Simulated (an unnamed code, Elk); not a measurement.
**Ta: Fourier components of the all-electron density**

```yaml
crystal:
  lattice:
    - [0.00000, 2.11000, 2.11000]
    - [2.11000, 0.00000, 2.11000]
    - [2.11000, 2.11000, 0.00000]
  atoms:
    - { symbol: Ta, position: [0.00000, 0.00000, 0.00000] }
```

The conventional cell has a = 4.220 Å, b = 4.220 Å, c = 4.220 Å, α = 90.00°, β = 90.00°, γ = 90.00°. Around Ta (atom 1) lie 12 Ta at 2.98 Å.

The cell is COD entry 1534932, as deposited and not checked against the literature; nothing was relaxed.

Spin–orbit coupling is left out, though it moves levels of the heavy atoms by tenths of an eV or more.

All numbers below come from DFT, PBE, all-electron APW+lo, Dirac cores, scalar-relativistic bands (Elk 11.2.3 with local patches).

Numerical set-up: a Γ-centred 12×12×12 k mesh, Fermi–Dirac smearing of 0.0816 eV, R·Kmax = 8 on the mean sphere radius, lmax = 10, no spin polarisation; the unnamed code's LAPW agrees with Elk's plain run of this crystal in finding no gap (where the two part, Elk's levels and gaps are left out).

|F| is in electrons for the cell listed above (1 atom), for atoms at rest (no thermal factor, no anomalous dispersion); h k l refer to that cell's reciprocal vectors, one member of each set of equal d and |F|.

| h k l | count | d (Å) | sin θ/λ (1/Å) | F modulus (e) |
| --- | --- | --- | --- | --- |
| 1 0 0 | 8 | 2.4364 | 0.205 | 61.08 |
| 0 1 1 | 6 | 2.1100 | 0.237 | ? |
| 1 -1 0 | 12 | 1.4920 | 0.335 | 52.51 |
| 1 -1 1 | 24 | 1.2724 | 0.393 | 48.86 |
| 0 0 2 | 8 | 1.2182 | 0.410 | 47.86 |
| 2 2 0 | 6 | 1.0550 | 0.474 | ? |
| 2 -1 0 | 24 | 0.9681 | 0.516 | 42.08 |
| 1 2 -1 | 24 | 0.9436 | 0.530 | 41.40 |
| 3 1 0 | 24 | 0.8614 | 0.580 | 39.04 |
| 1 -2 -2 | 24 | 0.8121 | 0.616 | 37.47 |
| 3 3 3 | 8 | 0.8121 | 0.616 | 37.51 |
| 2 0 -2 | 12 | 0.7460 | 0.670 | ? |

**Question.** Fill in the row 0 1 1.

**Answer.** |F| = 58.83 e.

**Question.** Fill in the row 2 0 -2.

**Answer.** |F| = 35.27 e.

**Question.** Fill in the row 2 2 0.

**Answer.** |F| = 44.21 e.

**Question.** What is F(000)?

**Answer.** The number of electrons in the cell, 73.

Wall times: unnamed code, 18 s on one thread (processor not recorded). The unnamed code was a development build.
